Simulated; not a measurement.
# TaF3 (Pm-3m): settings compared

Aim: see how the results for TaF3 move with the level of theory and the settings. Levels: r2SCAN, PBE. Tasks: single point, equation of state, phonons.

All numbers are computed with an electronic-structure code; they aren't measurements. Logs are shortened: lines on timing, memory, paths and dates and some standing lists are left out, and cuts for length are marked.

## Step 1: Starting point

It takes space group Pm-3m (No. 221, cubic). Conventional cell: a = 3.901 Å, b = 3.901 Å, c = 3.901 Å, α = 90.00°, β = 90.00°, γ = 90.00°. Around Ta (site symmetry m-3m) lie 6 F at 1.95 Å. Around F (site symmetry 4/mmm) lie 2 Ta at 1.95 Å.

## Step 2: Single point, r2SCAN, 13.95 Å³/atom (volume scaled by 0.94)

input.yaml

```yaml
crystal:
  lattice:
    - [3.8215613273, 0.0, 0.0]
    - [0.0, 3.8215613273, 0.0]
    - [0.0, 0.0, 3.8215613273]
  atoms:
    - { symbol: Ta, position: [0.0, 0.0, 0.0] }
    - { symbol: F, position: [0.0, 0.0, 0.5] }
    - { symbol: F, position: [0.0, 0.5, 0.0] }
    - { symbol: F, position: [0.5, 0.0, 0.0] }
hamiltonian:
  xc: r2scan
  pseudopotentials: { kind: paw }
kpoints:
  mp_grid: { grid: [7, 7, 7] }
scf:
  occupations: { method: fermi_dirac, width: 0.05 }
output:
  forces: true
  stress: true
  eigenvalues: true
```

Potentials or basis: built-in PAW.

Started as:

```bash
> dft run input.yaml --threads 2 --pin off --max-ram 5632MiB --backend cpu --events-out ev --progress --plain --runs-dir out
```

The program printed:

```text
Warning: RAYON_NUM_THREADS=2 ignored (pool sized by the plan → 2); use --threads N
Engine: dft, x86_64-unknown-linux-gnu
Pseudopotentials: kind: paw
Pseudopotential: Ta, paw, valence charge 13, recommended cutoff 500 eV (meta_gga), Ta.paw
Pseudopotential: F, paw, valence charge 7, recommended cutoff 500 eV (meta_gga), F.paw
Functional definition: r2SCAN
  parameter k0 = 0.174
  parameter k1 = 0.065
  parameter a1 = 4.9479
  exchange = r2scan_x(k0 = k0, k1 = k1, a1 = a1)
  correlation = r2scan_c
Crystal: 4 atoms, lattice volume = 55.811 Å³
Basis set: ecut = 500 eV, 1365 PW (Γ), exchange–correlation on 120×120×120 points (64 copies of the dense FFT grid, shifted against one another)
Bands: 21, of which v1, the nominal top of the filled ones, is band 17 counted from 1 (16 counted from 0)
Symmetry: 48 space group operations
Space group: Pm-3m (ITA 221), of the structure as read, at distance tolerance 3.8e-5 Å
k-points: 20 of 343
Non-local potential: Ta, projectors of the file, l = 0: 3, l = 1: 2, l = 2: 2, l = 3: 1
Non-local potential: F, projectors of the file, l = 0: 2, l = 1: 2, l = 2: 1
PAW form: soft (Blöchl's): semilocal exchange-correlation on the pseudo side does not see the compensation charge
PAW frozen core: Ta, regenerated for the run's functional (the file was generated under x = pbe(κ = 0.804, μ = 0.2195149727645171), c = pbe(β = 0.06672455060314922))
PAW frozen core: F, regenerated for the run's functional (the file was generated under x = pbe(κ = 0.804, μ = 0.2195149727645171), c = pbe(β = 0.06672455060314922))
PAW one-centre angular grid: Ta, 590 points (default); XC on 160 Gauss nodes
PAW one-centre angular grid: F, 302 points (default); XC on 160 Gauss nodes
Initial density: superposition of atomic densities (neutral atoms: chi_scale 0, normalization atom), corrected by the library's trained network
Initial wavefunctions: pseudopotential atomic-orbital guess
Functional: x = r2scan, c = r2scan; τ floored in thin density (d = 2e-4 eV/Å³)
SCF iter   1: F=—  HF=-12373.853677 eV  |F-HF|=—  |Δ(HF+E_count)|=         —  Δρ=7.32e-3  dr2=2.11e-2  dr2_τ=2.14e-1  ethr=1.77e-3  ⟨swp⟩=5.8  Hψ=2037  notcnv=0
preconditioner: auto → LDOS  [metal: Δε(μ)=0.034 eV  Ē_g=12.426 eV  σ=0.050 eV  W_gap=0.17  n_scr=18 (ndim 8)  ℏωp=22.2 eV  f_vac=0.249  D(μ)=4.17/eV (n_scr^D=32)  β→1.0]
SCF iter   2: F=—  HF=-12373.984067 eV  |F-HF|=—  |Δ(HF+E_count)|=   1.30e-1  Δρ=3.25e-3  dr2=8.53e-3  dr2_τ=2.45e-4  ethr=6.19e-5  ⟨swp⟩=2.5  Hψ=989  notcnv=0  defer=1
SCF iter   3: F=—  HF=-12373.982616 eV  |F-HF|=—  |Δ(HF+E_count)|=   1.45e-3  Δρ=2.14e-3  dr2=2.94e-3  dr2_τ=9.35e-5  ethr=2.51e-5  ⟨swp⟩=2.0  Hψ=477  notcnv=0  defer=1
SCF iter   4: F=—  HF=-12373.982056 eV  |F-HF|=—  |Δ(HF+E_count)|=   5.60e-4  Δρ=6.50e-4  dr2=1.65e-4  dr2_τ=1.25e-5  ethr=8.65e-6  ⟨swp⟩=2.0  Hψ=691  notcnv=0  defer=1
SCF iter   5: F=—  HF=-12373.982036 eV  |F-HF|=—  |Δ(HF+E_count)|=   1.97e-5  Δρ=2.23e-4  dr2=2.05e-5  dr2_τ=1.07e-6  ethr=4.84e-7  ⟨swp⟩=2.0  Hψ=751  notcnv=0  defer=1
SCF iter   6: F=—  HF=-12373.982033 eV  |F-HF|=—  |Δ(HF+E_count)|=   3.08e-6  Δρ=3.15e-5  dr2=8.07e-7  dr2_τ=6.34e-8  ethr=6.04e-8  ⟨swp⟩=2.0  Hψ=671  notcnv=0  defer=1
SCF iter   7: F=-12373.982033 eV  HF=-12373.982033 eV  |F-HF|=6.89e-9  |Δ(HF+E_count)|=   1.78e-7  Δρ=6.73e-6  dr2=4.28e-8  dr2_τ=1.26e-9  ethr=2.94e-10  ⟨swp⟩=3.2  Hψ=1784  notcnv=0
SCF 1 converged in 7 iterations: F = -12373.982033 eV  dr2 = 4.28e-8
SCF converged after 7 iterations
Free energy (F): -12373.982033 eV
Harris-Foulkes:  -12373.982033 eV  (|F-HF|=6.89e-9)
Internal energy: -12373.951281 eV  (E = F + TS)
E sigma→0 (E₀):  -12373.966657 eV
Entropy (-TS):   -0.030753 eV (-7.688 meV/atom)
Fermi energy:    11.170181 eV
--- Per-component energies (eV) ---
  E_band       = -384.115638
  E_kinetic    = 1009.342695
  E_local      = -3296.323826  (includes V_loc(G=0)·N_el)
  E_nonlocal   = 236.937952
  E_hartree    = 1267.146887
  E_xc         = -443.501280
  E_vxc        = -571.209188  (∫ρ·V_xc dr)
  E_paw        = -9036.199966  (= ΣΔE_a)
  E_vpaw       = -333.099411  (= ΣTr[D̂ρ^β])
  E_aug_tail   = 0.003549  (compensation charges beyond the density's cutoff)
  E_vtau       = 35.943853  (kinetic-family band-sum trace: ∫τ·v_τ [+ j·A + Jᵃ·Aᵃ] dr)
  E_ewald      = -2110.506837
  E_core_change = -0.850455  (= ΣΔE_core)
  E_smearing   = -0.030753  (= −TS)
  E_closure    = 0.000000  (closes the sum)
  Σ components = -12373.982033   (vs F -12373.982033, Δ=0.00e0)
--- Forces (eV/Å), atoms counted from 1 ---
  atom   1  Ta    -0.00000000    -0.00000000     0.00000000
  atom   2  F      0.00000000     0.00000000     0.00000000
  atom   3  F      0.00000000    -0.00000000    -0.00000000
  atom   4  F     -0.00000000    -0.00000000     0.00000000
  max |Σ_I F_I| component: 2.07e-29 eV/Å
--- Stress (GPa, compression-positive) ---
       36.600449       0.000000       0.000000
        0.000000      36.600449       0.000000
        0.000000       0.000000      36.600449
  P = ⅓ Tr σ = 36.6004 GPa (366.004 kbar)
--- Band table (eV; the first three rows and the last of 20) ---
  k-point 0: bands = ["-60.9715", "-27.2915", "-27.2915", "-27.2915", "-20.1749", "-19.9062", "-19.9062", "0.0606", "0.0606", "0.0606", "0.8571", "0.8571", "0.8571", "1.0148", "1.0148", "1.0148", "9.8066", "9.8066", "9.8066", "10.4554", "14.4192"]
  k-point 1: bands = ["-60.9710", "-27.4117", "-27.2899", "-27.2899", "-20.1148", "-19.9048", "-19.6651", "-0.2905", "0.0570", "0.0570", "0.6178", "0.7510", "0.7510", "0.8277", "0.9906", "0.9906", "9.8248", "10.1392", "10.1392", "10.7738", "14.4486"]
  k-point 2: bands = ["-60.9700", "-27.6592", "-27.2863", "-27.2863", "-20.0853", "-19.9017", "-19.0116", "-1.4940", "0.0385", "0.0385", "0.2868", "0.5027", "0.5027", "0.7626", "0.9803", "0.9803", "9.8660", "10.8908", "10.8908", "11.6090", "14.5113"]
  k-point 19: bands = ["-60.9646", "-27.8216", "-27.8209", "-27.8209", "-18.4531", "-18.4388", "-18.4388", "-2.5671", "-2.5671", "-2.2842", "-1.3668", "-1.3463", "-1.3463", "1.5280", "1.5280", "1.5459", "12.9463", "13.0235", "13.0235", "14.3920", "17.8798"]
```

Run time: 2.2 s. Hardware: 2 threads of Intel Xeon at 2.70GHz, shared host; peak memory 0.46 GiB.

What came out:

```
Free energy            : -12373.9820 eV
Pressure               : 36.6 GPa
Band gap on the k mesh : none (metal or under the smearing width)
```

Caveat: the PAW data sets come from PBE, with cores solved anew for the run's functional, which leaves a small shift of forces and pressure.

## Step 3: Single point, r2SCAN, 14.25 Å³/atom (volume scaled by 0.96)

Edit input.yaml of step 2 so:

```diff
@@ -2,5 +2,5 @@
   lattice:
-    - [3.8215613273, 0.0, 0.0]
-    - [0.0, 3.8215613273, 0.0]
-    - [0.0, 0.0, 3.8215613273]
+    - [3.8484746178, 0.0, 0.0]
+    - [0.0, 3.8484746178, 0.0]
+    - [0.0, 0.0, 3.8484746178]
   atoms:
```

Potentials or basis: built-in PAW.

Started as:

```bash
> dft run input.yaml --threads 2 --pin off --max-ram 5632MiB --backend cpu --events-out ev --progress --plain --runs-dir out
```

Run time: 2.5 s. Hardware: 2 threads of Intel Xeon at 2.70GHz, shared host; peak memory 0.46 GiB.

Results (log left out):

```
Free energy            : -12374.2335 eV
Pressure               : 31.4 GPa
Band gap on the k mesh : none (metal or under the smearing width)
```

Caveat: the PAW data sets come from PBE, with cores solved anew for the run's functional, which leaves a small shift of forces and pressure.

## Step 4: Single point, r2SCAN, 14.55 Å³/atom (volume scaled by 0.98)

Edit input.yaml of step 3 so:

```diff
@@ -2,5 +2,5 @@
   lattice:
-    - [3.8484746178, 0.0, 0.0]
-    - [0.0, 3.8484746178, 0.0]
-    - [0.0, 0.0, 3.8484746178]
+    - [3.8750166607, 0.0, 0.0]
+    - [0.0, 3.8750166607, 0.0]
+    - [0.0, 0.0, 3.8750166607]
   atoms:
```

Started as:

```bash
> dft run input.yaml --threads 2 --pin off --max-ram 5632MiB --backend cpu --events-out ev --progress --plain --runs-dir out
```

It took 3.2 s on 2 threads of Intel Xeon at 2.70GHz, shared host; peak memory 0.47 GiB.

The run converged. Its results:

| Quantity | Value |
| --- | --- |
| Free energy | -12374.4483 eV |
| Pressure | 26.7 GPa |
| Band gap on the k mesh | none (metal or under the smearing width) |

Caveat: the PAW data sets come from PBE, with cores solved anew for the run's functional, which leaves a small shift of forces and pressure.

## Step 5: Single point, r2SCAN, 14.84 Å³/atom

Edit input.yaml of step 4 so:

```diff
@@ -2,5 +2,5 @@
   lattice:
-    - [3.8750166607, 0.0, 0.0]
-    - [0.0, 3.8750166607, 0.0]
-    - [0.0, 0.0, 3.8750166607]
+    - [3.9012, 0.0, 0.0]
+    - [0.0, 3.9012, 0.0]
+    - [0.0, 0.0, 3.9012]
   atoms:
@@ -21 +21,5 @@
   eigenvalues: true
+  write_density: true
+  write_potential: true
+  elf: true
+  volumetric_format: npy
```

Started as:

```bash
> dft run input.yaml --threads 2 --pin off --max-ram 5632MiB --backend cpu --events-out ev --progress --plain --runs-dir out
```

It took 3.8 s on 2 threads of Intel Xeon at 2.70GHz, shared host; peak memory 0.46 GiB.

It converged, with:

```yaml
Free_energy: -12374.6299 eV
Pressure: 22.4 GPa
Band_gap_on_the_k_mesh: none (metal or under the smearing width)
```

Caveat: the PAW data sets come from PBE, with cores solved anew for the run's functional, which leaves a small shift of forces and pressure.

## Step 6: Single point, r2SCAN, 15.14 Å³/atom (volume scaled by 1.02)

Edit input.yaml of step 5 so:

```diff
@@ -2,5 +2,5 @@
   lattice:
-    - [3.9012, 0.0, 0.0]
-    - [0.0, 3.9012, 0.0]
-    - [0.0, 0.0, 3.9012]
+    - [3.9270365145, 0.0, 0.0]
+    - [0.0, 3.9270365145, 0.0]
+    - [0.0, 0.0, 3.9270365145]
   atoms:
@@ -21,5 +21 @@
   eigenvalues: true
-  write_density: true
-  write_potential: true
-  elf: true
-  volumetric_format: npy
```

Potentials or basis: built-in PAW.

Started as:

```bash
> dft run input.yaml --threads 2 --pin off --max-ram 5632MiB --backend cpu --events-out ev --progress --plain --runs-dir out
```

Wall time 3.4 s (2 threads of Intel Xeon at 2.70GHz, shared host); peak memory 0.47 GiB.

Results (log left out):

```yaml
Free_energy: -12374.7810 eV
Pressure: 18.5 GPa
Band_gap_on_the_k_mesh: none (metal or under the smearing width)
```

Caveat: the PAW data sets come from PBE, with cores solved anew for the run's functional, which leaves a small shift of forces and pressure.

## Step 7: Single point, r2SCAN, 15.44 Å³/atom (volume scaled by 1.04)

Edit input.yaml of step 6 so:

```diff
@@ -2,5 +2,5 @@
   lattice:
-    - [3.9270365145, 0.0, 0.0]
-    - [0.0, 3.9270365145, 0.0]
-    - [0.0, 0.0, 3.9270365145]
+    - [3.9525374662, 0.0, 0.0]
+    - [0.0, 3.9525374662, 0.0]
+    - [0.0, 0.0, 3.9525374662]
   atoms:
```

Started as:

```bash
> dft run input.yaml --threads 2 --pin off --max-ram 5632MiB --backend cpu --events-out ev --progress --plain --runs-dir out
```

Run time: 3.2 s. Hardware: 2 threads of Intel Xeon at 2.70GHz, shared host; peak memory 0.47 GiB.

Results (log left out):

```yaml
Free_energy: -12374.9043 eV
Pressure: 14.9 GPa
Band_gap_on_the_k_mesh: none (metal or under the smearing width)
```

Caveat: the PAW data sets come from PBE, with cores solved anew for the run's functional, which leaves a small shift of forces and pressure.

## Step 8: Single point, r2SCAN, 15.73 Å³/atom (volume scaled by 1.06)

Edit input.yaml of step 7 so:

```diff
@@ -2,5 +2,5 @@
   lattice:
-    - [3.9525374662, 0.0, 0.0]
-    - [0.0, 3.9525374662, 0.0]
-    - [0.0, 0.0, 3.9525374662]
+    - [3.9777135428, 0.0, 0.0]
+    - [0.0, 3.9777135428, 0.0]
+    - [0.0, 0.0, 3.9777135428]
   atoms:
```

Started as:

```bash
> dft run input.yaml --threads 2 --pin off --max-ram 5632MiB --backend cpu --events-out ev --progress --plain --runs-dir out
```

It took 3.1 s on 2 threads of Intel Xeon at 2.70GHz, shared host; peak memory 0.47 GiB.

Results (log left out):

| Quantity | Value |
| --- | --- |
| Free energy | -12375.0025 eV |
| Pressure | 11.7 GPa |
| Band gap on the k mesh | none (metal or under the smearing width) |

Caveat: the PAW data sets come from PBE, with cores solved anew for the run's functional, which leaves a small shift of forces and pressure.

## Step 9: Equation of state, r2SCAN

Potentials or basis: built-in PAW.

This step only gathers the single runs of the series.

What came out:

| Quantity | Value |
| --- | --- |
| Equilibrium volume | 17.08 Å³/atom (rough: see the caveat) |
| Bulk modulus | 120 GPa (rough) |

Energy against volume, from the lowest point:
```tsv
volume (Å³/atom)	energy (meV/atom)
13.953	255.12
14.250	192.24
14.547	138.55
14.843	93.15
15.140	55.36
15.437	24.54
15.734	0.00
```

Caveat: the minimum lies near or beyond the end of the volumes run; the PAW data sets were made with another functional, which shifts forces and pressure a little. Spin-orbit coupling is left out, which matters for the levels of Ta.

## Step 10: Phonons, PBE

input.yaml

```yaml
crystal:
  lattice:
    - [3.9012, 0.0, 0.0]
    - [0.0, 3.9012, 0.0]
    - [0.0, 0.0, 3.9012]
  atoms:
    - { symbol: Ta, position: [0.0, 0.0, 0.0] }
    - { symbol: F, position: [0.0, 0.0, 0.5] }
    - { symbol: F, position: [0.0, 0.5, 0.0] }
    - { symbol: F, position: [0.5, 0.0, 0.0] }
hamiltonian:
  xc: pbe
  pseudopotentials: { kind: paw }
kpoints:
  mp_grid: { grid: [6, 6, 6] }
scf:
  occupations: { method: fermi_dirac, width: 0.05 }
phonons:
  method: dfpt
```

Potentials or basis: built-in PAW.

Started as:

```bash
> dft run input.yaml --threads 2 --pin off --max-ram 5632MiB --backend cpu --events-out ev --progress --plain --runs-dir out
```

The program printed:

```text
Warning: RAYON_NUM_THREADS=2 ignored (pool sized by the plan → 2); use --threads N
zone centre: on kpoints.mp_grid the ground state, and the responses unless they are solved on pairs of k-points, stand on 64 of the mesh's 216 k-points, reduced under 8 symmetry operations, with k and −k counted as one. Each operation leaves every solved displacement unchanged or reverses it
[... 2 set-up lines as earlier in the session ...]
Pseudopotential: Ta, paw, valence charge 13, recommended cutoff 420 eV (normal), Ta.paw
Pseudopotential: F, paw, valence charge 7, recommended cutoff 420 eV (normal), F.paw
Functional definition: PBE
  parameter kappa = 0.804
  parameter beta = 0.06672455060314922
  exchange = pbe_x(kappa = kappa, mu = beta*pi^2/3)
  correlation = pbe_c(beta = beta)
Crystal: 4 atoms, lattice volume = 59.374 Å³
Basis set: ecut = 420 eV, 1189 PW (Γ), exchange–correlation on 54×54×54 points (8 copies of the dense FFT grid, shifted against one another)
Bands: 21, of which v1, the nominal top of the filled ones, is band 17 counted from 1 (16 counted from 0)
[... 1 set-up line as earlier in the session ...]
k-points: 64 of 216 (irreducible under 8 space group operations)
[... 3 set-up lines as earlier in the session ...]
PAW one-centre angular grid: Ta, 590 points (default); XC on 64 Gauss nodes
PAW one-centre angular grid: F, 110 points (default); XC on 64 Gauss nodes
[... 2 set-up lines as earlier in the session ...]
Functional: x = pbe(κ = 0.804, μ = 0.2195149727645171), c = pbe(β = 0.06672455060314922)
SCF iter   1: F=—  HF=-12357.810959 eV  |F-HF|=—  |Δ(HF+E_count)|=         —  Δρ=2.59e-3  dr2=3.24e-3  ethr=1.77e-3  ⟨swp⟩=6.0  Hψ=6501  notcnv=0
preconditioner: auto → LDOS  [metal: Δε(μ)=0.037 eV  Ē_g=11.170 eV  σ=0.050 eV  W_gap=0.18  n_scr=18 (ndim 8)  ℏωp=21.6 eV  f_vac=0.260  D(μ)=2.98/eV (n_scr^D=26)  β→1.0]
SCF iter   2: F=—  HF=-12357.811593 eV  |F-HF|=—  |Δ(HF+E_count)|=   6.34e-4  Δρ=9.58e-4  dr2=4.92e-4  ethr=9.54e-6  ⟨swp⟩=2.4  Hψ=2865  notcnv=0
SCF iter   3: F=—  HF=-12357.811567 eV  |F-HF|=—  |Δ(HF+E_count)|=   2.67e-5  Δρ=6.89e-4  dr2=1.96e-4  ethr=1.45e-6  ⟨swp⟩=2.2  Hψ=2319  notcnv=0
SCF iter   4: F=—  HF=-12357.811525 eV  |F-HF|=—  |Δ(HF+E_count)|=   4.14e-5  Δρ=1.12e-4  dr2=6.16e-6  ethr=5.76e-7  ⟨swp⟩=2.0  Hψ=2024  notcnv=0
SCF iter   5: F=—  HF=-12357.811524 eV  |F-HF|=—  |Δ(HF+E_count)|=   1.33e-6  Δρ=1.23e-5  dr2=3.63e-8  ethr=1.81e-8  ⟨swp⟩=2.0  Hψ=2382  notcnv=0
SCF iter   6: F=—  HF=-12357.811525 eV  |F-HF|=—  |Δ(HF+E_count)|=   7.00e-7  Δρ=2.00e-6  dr2=1.95e-9  ethr=1.07e-10  ⟨swp⟩=2.1  Hψ=2486  notcnv=0
SCF iter   7: F=—  HF=-12357.811525 eV  |F-HF|=—  |Δ(HF+E_count)|=  7.69e-10  Δρ=2.69e-7  dr2=1.91e-11  ethr=5.75e-12  ⟨swp⟩=2.0  Hψ=2383  notcnv=0
SCF iter   8: F=-12357.811525 eV  HF=-12357.811525 eV  |F-HF|=0.00e0  |Δ(HF+E_count)|=  2.91e-11  Δρ=2.19e-8  dr2=2.70e-13  ethr=1.00e-12  ⟨swp⟩=5.4  Hψ=5687  notcnv=0
the search or the solves at the SCF's close seem to have found levels that the self-consistency loop had missed (the run counts 3). By its estimate they hold under 1e-12 electrons; where the run keeps them, the occupations were computed again with them
SCF 1 converged in 8 iterations: F = -12357.811525 eV  dr2 = 2.70e-13
DFPT response loops at Γ: preconditioner auto → none (partly filled bands, converged f_vac=0.265); β = 0.50; Broyden in place of MSR1
SCF converged after 8 iterations
Free energy (F): -12357.811525 eV
Harris-Foulkes:  -12357.811525 eV  (|F-HF|=0.00e0)
Internal energy: -12357.788653 eV  (E = F + TS)
E sigma→0 (E₀):  -12357.800089 eV
Entropy (-TS):   -0.022872 eV (-5.718 meV/atom)
Fermi energy:    10.277808 eV
--- Per-component energies (eV) ---
  E_band       = -371.253048
  E_kinetic    = 998.306408
  E_local      = -3352.283345  (includes V_loc(G=0)·N_el)
  E_nonlocal   = 237.558610
  E_hartree    = 1285.302835
  E_xc         = -458.050907
  E_vxc        = -511.108289  (∫ρ·V_xc dr)
  E_paw        = -9001.205063  (= ΣΔE_a)
  E_vpaw       = -314.338065  (= ΣTr[D̂ρ^β])
  E_aug_tail   = 0.005988  (compensation charges beyond the density's cutoff)
  E_ewald      = -2067.423180
  E_smearing   = -0.022872  (= −TS)
  E_closure    = 0.000000  (closes the sum)
  Σ components = -12357.811525   (vs F -12357.811525, Δ=0.00e0)
--- Band table (eV; the first three rows and the last of 64) ---
  k-point 0: bands = ["-59.9145", "-26.7851", "-26.7851", "-26.7851", "-18.8643", "-18.5651", "-18.5651", "0.0539", "0.0539", "0.0539", "0.9691", "0.9691", "0.9691", "1.0193", "1.0193", "1.0193", "9.0001", "9.0001", "9.0001", "9.7439", "12.8696"]
  k-point 1: bands = ["-59.9141", "-26.8863", "-26.7835", "-26.7835", "-18.7976", "-18.5634", "-18.3281", "-0.4715", "0.0646", "0.0646", "0.6525", "0.8104", "0.8104", "0.9353", "1.0062", "1.0062", "9.0215", "9.3971", "9.3971", "10.1544", "12.9021"]
  k-point 2: bands = ["-59.9133", "-27.0756", "-26.7805", "-26.7805", "-18.7635", "-18.5601", "-17.7355", "-1.7886", "0.1031", "0.1031", "0.3774", "0.4778", "0.4778", "0.8669", "1.0090", "1.0090", "9.0650", "10.1958", "10.1958", "11.1733", "12.9637"]
  k-point 63: bands = ["-59.9100", "-27.1506", "-27.1506", "-27.1506", "-17.4029", "-17.4029", "-17.4029", "-2.4295", "-2.4295", "-2.3839", "-1.1301", "-1.1301", "-1.1301", "1.6268", "1.6268", "1.6268", "12.0090", "12.0090", "12.0090", "13.8953", "17.7264"]
--- Phonons (Γ-DFPT): 3 representative perturbations + reference, on 64 of 216 k-points (Σ response iterations 9) ---
  k mesh reduced under 8 symmetry operations, with k and −k counted as one. Each operation leaves every solved displacement unchanged or reverses it
  ASR residual: 1.255e-3 → 0.000e0 eV/Å²; symmetrization residual: 2.753e-6 eV/Å²
  ASR residual per site (eV/Å²): 1.25e-3 6.86e-4 6.86e-4 6.86e-4
  Γ frequencies (cm⁻¹): 0.00 0.00 0.00 205.12 205.12 205.12 237.88 237.88 237.88 750.44 750.44 750.44
  non-analytic LO–TO correction: not included (Born effective charges unavailable; polar crystals: no LO–TO splitting at Γ)
```

It took 19 s on 2 threads of Intel Xeon at 2.70GHz, shared host; peak memory 0.56 GiB.

What came out:

| Property | Result |
| --- | --- |
| Free energy | -12357.8115 eV |
| Band gap on the k mesh | none (metal or under the smearing width) |
| Highest phonon frequency at Γ | 750 cm⁻¹ |

Phonon frequencies in cm⁻¹ (negative: imaginary):
```csv
q point,frequencies
"(0.000, 0.000, 0.000)",0 0 0 205 205 205 238 238 238 750 750 750
```

The run has no spin-orbit coupling, so splittings on Ta are missing.
